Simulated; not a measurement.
Na3N: one input, then a changed one

The cell is the one relaxed in the Materials Project (mp-2639), not relaxed further here; entries there can be hypothetical.

First run: DFT, r2SCAN, PAW with the program's default frozen-core files, scalar-relativistic.

Command: `dft run input.yaml --threads 1 --pin off --max-ram 4096MiB --backend cpu --events-out ev --progress --plain --runs-dir out` The run took about 50 s on 1 thread of a shared machine.

```yaml
crystal:
  lattice:
    - [4.745958, 0.0, 0.0]
    - [0.0, 4.745958, 0.0]
    - [0.0, 0.0, 4.745958]
  atoms:
    - { symbol: Na, position: [0.5, 0.0, 0.0] }
    - { symbol: Na, position: [0.0, 0.0, 0.5] }
    - { symbol: Na, position: [0.0, 0.5, 0.0] }
    - { symbol: "N", position: [0.0, 0.0, 0.0] }
kpoints:
  mp_grid: { grid: [8, 8, 8] }
  band_path:
    path:
      - [0.0, 0.0, 0.0]
      - [0.0, 0.5, 0.0]
      - [0.5, 0.5, 0.0]
      - [0.0, 0.0, 0.0]
      - [0.5, 0.5, 0.5]
      - [0.0, 0.5, 0.0]
      - [0.5, 0.5, 0.5]
      - [0.5, 0.5, 0.0]
    npoints: 8
scf:
  occupations: { method: fermi_dirac, width: 0.03 }
hamiltonian:
  xc: r2scan
  pseudopotentials: { kind: paw }
output:
  forces: true
  stress: true
  eigenvalues: true
  efg: { contact_densities: true }
  populations: true
  bader: true
  dos: { projected: true, de: 0.2, e_range: [-14, 8] }
  write_density: true
  write_potential: true
  elf: true
  volumetric_format: npy
```

Result: converged; pressure -0.53 GPa; no gap on the k mesh; 7 SCF iterations.

The input is then changed:

```diff
@@ -25,5 +25,5 @@
   occupations: { method: fermi_dirac, width: 0.03 }
 hamiltonian:
-  xc: r2scan
+  xc: pbesol
   pseudopotentials: { kind: paw }
 output:
@@ -33,9 +33,3 @@
   efg: { contact_densities: true }
   populations: true
-  bader: true
-  dos: { projected: true, de: 0.2, e_range: [-14, 8] }
-  write_density: true
-  write_potential: true
-  elf: true
-  volumetric_format: npy
```

(1) What does the second run give?

Results:

(1) It converged; pressure -0.63 GPa; no gap on the k mesh; 7 SCF iterations.
